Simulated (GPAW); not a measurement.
# In (Im-3m) in GPAW: single point with LDA

Aim: the single point of In with LDA.

Everything below comes from runs of GPAW 26.7.0. Logs are shortened: lines on timing, memory, paths and dates and some standing lists are left out, and cuts for length are marked. The log counts tension as positive stress, the text compression.

## (1) The crystal as given

The structure is cubic, space group Im-3m (No. 229). Conventional cell: a = 3.765 Å, b = 3.765 Å, c = 3.765 Å, α = 90.00°, β = 90.00°, γ = 90.00°. Around In (site symmetry m-3m) lie 8 In at 3.26 Å.

This isn't the form of In at room conditions, which is tetragonal.

## (2) Single point, LDA

run.py

```python
from ase.dft.bandgap import bandgap
from ase.io import read, write
from ase.units import GPa
from gpaw import GPAW, PW

atoms = read('POSCAR')

calc = GPAW(mode=PW(450),
            xc='LDA',
            kpts={'size': (8, 8, 8), 'gamma': True},
            occupations={'name': 'fermi-dirac', 'width': 0.05},
            nbands=14,
            maxiter=120,
            txt='gpaw.txt')
atoms.calc = calc
energy = atoms.get_potential_energy()
forces = atoms.get_forces()
stress = atoms.get_stress()
calc.write('gs.gpw')
write('result.traj', atoms)
print(f'Energy: {energy:.6f} eV')
print('Forces (eV/A):')
print(forces.round(4))
print('Stress (GPa):', (stress / GPa).round(3))
print('Fermi level:', round(calc.get_fermi_level(), 4), 'eV')
print(f'Gap: {bandgap(calc)[0]:.4f} eV, direct: {bandgap(calc, direct=True)[0]:.4f} eV')
```

POSCAR

```
In
1.0
   -1.8825252400      1.8825252400      1.8825252400
    1.8825252400     -1.8825252400      1.8825252400
    1.8825252400      1.8825252400     -1.8825252400
In
1
Direct
    0.0000000000      0.0000000000      0.0000000000
```

Potentials or basis: the program's PAW data sets (release 1.2.1) made for this functional, pw.

Launch:

```sh
OMP_NUM_THREADS=1 python run.py
```

gpaw.txt:

```text
__  _  _
 | _ |_)|_||  |
 |__||  | ||/\| - 26.7.0

Input parameters:
  mode=PW(ecut=450.00000000000006),
  kpts=MonkhorstPack(size=(8, 8, 8), gamma=True),
  maxiter=120,
  nbands=14,
  occupations=Occupations(name='fermi-dirac', width=0.05),
  xc=XC(name='LDA')

Diagonalizing LCAO Hamiltonian
Converting LCAO to pw mode

       In

Atoms  # Å, Bohr magnetons
|   | symbol |        x |        y |        z |    initial magnetic moments |
|---|--------|----------|----------|----------|-----------------------------|
| 0 |     In | 0.000000 | 0.000000 | 0.000000 | ( 0.0000,  0.0000,  0.0000) |

Unit cell  # Å
| periodic |         x |         y |         z |  lengths |     angles |
|----------|-----------|-----------|-----------|----------|------------|
|      yes | -1.882525 |  1.882525 |  1.882525 | 3.260629 | 109.471221 |
|      yes |  1.882525 | -1.882525 |  1.882525 | 3.260629 | 109.471221 |
|      yes |  1.882525 |  1.882525 | -1.882525 | 3.260629 | 109.471221 |

Number of symmetries: 48
Symmetry operations  # r_c * U_cc + t_c -> r_c
|    | kind |            matrix            |
|----|------|------------------------------|
|  0 |  σ   |  1, 1, 1,  0, 0,-1,  0,-1, 0 |
|  1 |  C4  |  1, 1, 1,  0, 0,-1, -1, 0, 0 |
|  2 |  C2  |  1, 1, 1,  0,-1, 0,  0, 0,-1 |
|  3 |  S6  |  1, 1, 1,  0,-1, 0, -1, 0, 0 |
|  4 |  S6  |  1, 1, 1, -1, 0, 0,  0, 0,-1 |
|  5 |  C4  |  1, 1, 1, -1, 0, 0,  0,-1, 0 |
|  6 |  E   |  1, 0, 0,  0, 1, 0,  0, 0, 1 |
|  7 |  σ   |  1, 0, 0,  0, 1, 0, -1,-1,-1 |
|  8 |  σ   |  1, 0, 0,  0, 0, 1,  0, 1, 0 |
|  9 |  C3  |  1, 0, 0,  0, 0, 1, -1,-1,-1 |
| 10 |  C3  |  1, 0, 0, -1,-1,-1,  0, 1, 0 |
| 11 |  σ   |  1, 0, 0, -1,-1,-1,  0, 0, 1 |
| 12 |  σ   |  0, 1, 0,  1, 0, 0,  0, 0, 1 |
| 13 |  C2  |  0, 1, 0,  1, 0, 0, -1,-1,-1 |
| 14 |  C3  |  0, 1, 0,  0, 0, 1,  1, 0, 0 |
| 15 |  S4  |  0, 1, 0,  0, 0, 1, -1,-1,-1 |
| 16 |  S4  |  0, 1, 0, -1,-1,-1,  1, 0, 0 |
| 17 |  C3  |  0, 1, 0, -1,-1,-1,  0, 0, 1 |
| 18 |  C3  |  0, 0, 1,  1, 0, 0,  0, 1, 0 |
| 19 |  S4  |  0, 0, 1,  1, 0, 0, -1,-1,-1 |
| 20 |  σ   |  0, 0, 1,  0, 1, 0,  1, 0, 0 |
| 21 |  C3  |  0, 0, 1,  0, 1, 0, -1,-1,-1 |
| 22 |  C2  |  0, 0, 1, -1,-1,-1,  1, 0, 0 |
| 23 |  S4  |  0, 0, 1, -1,-1,-1,  0, 1, 0 |
| 24 |  C4  |  0, 0,-1,  1, 1, 1,  0,-1, 0 |
| 25 |  σ   |  0, 0,-1,  1, 1, 1, -1, 0, 0 |
| 26 |  S6  |  0, 0,-1,  0,-1, 0,  1, 1, 1 |
| 27 |  C2  |  0, 0,-1,  0,-1, 0, -1, 0, 0 |
| 28 |  C4  |  0, 0,-1, -1, 0, 0,  1, 1, 1 |
| 29 |  S6  |  0, 0,-1, -1, 0, 0,  0,-1, 0 |
| 30 |  S6  |  0,-1, 0,  1, 1, 1,  0, 0,-1 |
| 31 |  C4  |  0,-1, 0,  1, 1, 1, -1, 0, 0 |
| 32 |  C4  |  0,-1, 0,  0, 0,-1,  1, 1, 1 |
| 33 |  S6  |  0,-1, 0,  0, 0,-1, -1, 0, 0 |
| 34 |  σ   |  0,-1, 0, -1, 0, 0,  1, 1, 1 |
| 35 |  C2  |  0,-1, 0, -1, 0, 0,  0, 0,-1 |
| 36 |  C2  | -1, 0, 0,  1, 1, 1,  0, 0,-1 |
| 37 |  S6  | -1, 0, 0,  1, 1, 1,  0,-1, 0 |
| 38 |  S6  | -1, 0, 0,  0, 0,-1,  1, 1, 1 |
| 39 |  C2  | -1, 0, 0,  0, 0,-1,  0,-1, 0 |
| 40 |  C2  | -1, 0, 0,  0,-1, 0,  1, 1, 1 |
| 41 |  i   | -1, 0, 0,  0,-1, 0,  0, 0,-1 |
| 42 |  S4  | -1,-1,-1,  1, 0, 0,  0, 1, 0 |
| 43 |  C3  | -1,-1,-1,  1, 0, 0,  0, 0, 1 |
| 44 |  C3  | -1,-1,-1,  0, 1, 0,  1, 0, 0 |
| 45 |  σ   | -1,-1,-1,  0, 1, 0,  0, 0, 1 |
| 46 |  S4  | -1,-1,-1,  0, 0, 1,  1, 0, 0 |
| 47 |  C2  | -1,-1,-1,  0, 0, 1,  0, 1, 0 |

BZ-sampling:
  Number of BZ points: 512
  Number of IBZ points: 29

  Monkhorst-Pack size: [8, 8, 8]
  Monkhorst-Pack shift: [0.0625, 0.0625, 0.0625]

K-points  # in reciprocal-cell coordinates
|     |                                coordinates |     weight |
|-----|--------------------------------------------|------------|
|   0 | (  0.00000000,   0.00000000,   0.00000000) | 0.00195312 |
|   1 | (  0.12500000,   0.00000000,   0.00000000) | 0.02343750 |
|   2 | (  0.12500000,   0.12500000,  -0.12500000) | 0.01171875 |
|   3 | (  0.25000000,   0.00000000,  -0.12500000) | 0.04687500 |
|   4 | (  0.25000000,   0.00000000,   0.00000000) | 0.02343750 |
|   5 | (  0.25000000,   0.12500000,  -0.12500000) | 0.04687500 |
|   6 | (  0.25000000,   0.25000000,  -0.25000000) | 0.01171875 |
|   7 | (  0.25000000,   0.25000000,   0.25000000) | 0.00390625 |
|   8 | (  0.37500000,  -0.12500000,  -0.12500000) | 0.01562500 |
|   9 | (  0.37500000,   0.00000000,  -0.12500000) | 0.09375000 |
| ... |                                            |            |
|  28 | (  0.50000000,   0.50000000,   0.50000000) | 0.00195312 |

Plane wave coefficients: 603
Cutoff: 450.00000000000006 eV

Spin-components: 1 (collinear spins)
Bands:           14
Projectors:      6
Spin-degeneracy: 2
Datatype:        complex128

Parallelization:
  kpt:    1
  domain: 1
  band:   1

Density:
  Valence electrons: 13.0
  Components: 1
  Grid points: [16 16 16]
  Charge: 0.0  # |e|

Potential:
  Grid points: [16 16 16]

species:
  In:
    name:    Indium
    Z:       49.0
    valence: 13
    core:    36
    charge:  0.0  # [|e|]
    compensation charges:
      type: gauss
      rc: 0.36  # [Å]
      lmax: 2
    cutoffs:
      filter: 2.09  # [Å]
      core: 2.48  # [Å]
    projectors
    | kind |    occ | energy [eV] | rcut [Å] |
    |------|--------|-------------|----------|
    |   5s |  2.000 |      -8.474 |    1.185 |
    |   5p |  1.000 |      -2.700 |    1.244 |
    |   4d | 10.000 |     -18.723 |    1.148 |
    |    s |        |      18.738 |    1.185 |
    |    p |        |      24.512 |    1.244 |
    |    d |        |       8.489 |    1.148 |

    Using partial waves for In as LCAO basis

Reference energy: -159834.290422  # eV

eigensolver:
  PPCG
  Converge bands: occupied
  niter=2

density mixing:
  MSR1-Mixer
  Pratt-step length: 0.05
  Maximum mixing coefficient: 0.75
  Old densities: 10
  SVD Regularization: 0.005
  Good broyden scale: 1.0
  Trust region scale: 1.0
  Backstep threshold: 4.0
  History deletion threshold: 6.0
  Fourier metric: weight=20.0, sigma=0.015

occupation numbers:
  Fermi-Dirac:
    width: 0.0500  # eV

poisson solver:
  ecut: 3600.0000000000005  # eV

xc functional:
  name: None

convergence criteria:
- Maximum [total energy] change in last 3 cyles: 0.0005 eV / valence electron
- Maximum integral of absolute [dens]ity change: 0.0001 electrons / valence electron
- Maximum integral of absolute [eigenst]ate change: 4e-08 eV^2 / valence electron
maximum number of iterations: 120

SCF iterations
|iter     | |      energy | eigst |  dens |
|---------|-|-------------|-------|-------|
|iter:   1| |   -3.366373 | -0.72 |       |
|iter:   2| |   -3.361707 | -2.64 | -1.60 |
|iter:   3| |   -3.330112 | -2.80 | -1.64 |
|iter:   4| |   -3.329067 | -4.34 | -2.13 |
|iter:   5| |   -3.329085c| -4.94 | -2.69 |
|iter:   6| |   -3.329091c| -6.31 | -3.74 |
|iter:   7| |   -3.329093c| -7.06 | -4.24c|
|iter:   8| |   -3.329093c| -8.34c| -5.28c|

Converged in 8 steps
Energy contributions relative to reference atoms: (reference = -159834.290422)

Energy contributions:
  Kinetic:           9.371796
  Coulomb:          -8.695544
  Zero:              0.217902
  External:          0.000000
  Xc:               -4.218211
  Entropy:          -0.010069
  Spinorbit:         0.000000
  ----------------------------
  Free energy:      -3.334127
  Extrapolated:     -3.329093

dipole moment: (-6.409292, -6.409292, -6.409292)  # |e|*Ang

Fermi level: 6.515
Eigenvalues  # (at kpt = [0.000, 0.000, 0.000])
| band index |      eig [eV] | occ [0-2] |
|------------|---------------|-----------|
|          0 |        -8.050 |     2.000 |
|          1 |        -8.050 |     2.000 |
|          2 |        -8.050 |     2.000 |
|          3 |        -7.776 |     2.000 |
|          4 |        -7.776 |     2.000 |
|          5 |        -3.021 |     2.000 |
|          6 |        17.100 |     0.000 |
|          7 |        17.100 |     0.000 |
|          8 |        17.100 |     0.000 |
|          9 |        19.551 |     0.000 |
|         10 |        19.551 |     0.000 |
|         11 |        19.551 |     0.000 |
|         12 |        21.345 |     0.000 |
|         13 |        21.345 |     0.000 |

No gap
No difference between direct/indirect transitions

Forces  # eV/Ang
|        x |       y |        z |
|----------|---------|----------|
| -0.00000 | 0.00000 | -0.00000 |  # In   0

Stress tensor  # eV/Ang^3
|         x |         y |         z |
|-----------|-----------|-----------|
|  0.032239 | -0.000000 |  0.000000 |
| -0.000000 |  0.032239 | -0.000000 |
|  0.000000 | -0.000000 |  0.032239 |

# Writing to gs.gpw (mode='')
```

Wall time 4.9 s (1 thread of Arm Neoverse V1, shared host); peak memory 0.12 GiB.

Results:

| Quantity | Value |
| --- | --- |
| Free energy | -3.3341 eV |
| Pressure | -5.2 GPa |
| Band gap on the k mesh | none (metal or under the smearing width) |

Levels at points of the mesh, in eV from the Fermi level:
```csv
k point,band 3,band 4,band 5,band 6,band 7,band 8,band 9,band 10
"(0.00, 0.00, 0.00)",-14.56,-14.29,-14.29,-9.54,10.58,10.58,10.58,13.04
"(0.50, 0.50, 0.00)",-14.30,-14.29,-14.12,-4.10,-3.20,5.61,7.13,9.99
"(0.50, 0.50, 0.50)",-14.16,-14.16,-14.16,0.60,1.11,1.11,1.11,5.31
```

Caveat: the cutoff is short for stress and forces, so pressures can be off by a GPa or more.
